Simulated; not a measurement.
Runs of the program on Cl. It takes space group Cmce (No. 64, orthorhombic). The conventional cell has a = 6.290 Å, b = 4.500 Å, c = 8.210 Å, α = 90.00°, β = 90.00°, γ = 90.00°. Around Cl (site symmetry m) lie 1 Cl at 2.02 Å.

```csv
task,level,cutoff (eV),gap on the mesh (eV),pressure (GPa),V0 of scaled cells (Å³/atom),B0 (GPa),largest force (eV/Å)
equation of state,r2SCAN,-,-,-,(b),30,-
band structure,PBEsol,282,(a),-0.9,-,-,0.17
band structure,r2SCAN,282,2.88,-0.7,-,-,0.20
band structure,LDA,283,2.34,-2.4,-,-,0.19
equation of state,PBEsol,-,-,-,28.15,29,-
```

Alike in all rows: potentials or basis all-electron LAPW, scalar-relativistic; no spin polarisation; cell as given; k mesh 7 × 7 × 4; smearing fermi-dirac 0.05 eV; basis error allowed 0.002 eV/atom.

**Question.** Fill in the values left out.

**Answer.** (a) 2.44; (b) 28.39.

Caveats: the cell was scaled at fixed shape and fractional positions, which overstates the stiffness of a crystal with free parameters, most of all of layers and chains (some runs).

Time and hardware: 5 timed runs behind this (inputs of 4 atoms) took 23 s to 4.2 min of wall time each (median 28 s), on 2 threads of Arm Neoverse V2 or Intel Xeon at 2.5 GHz (Skylake/Cascade Lake). The hosts were shared, so the times are rough. The program was a development build.
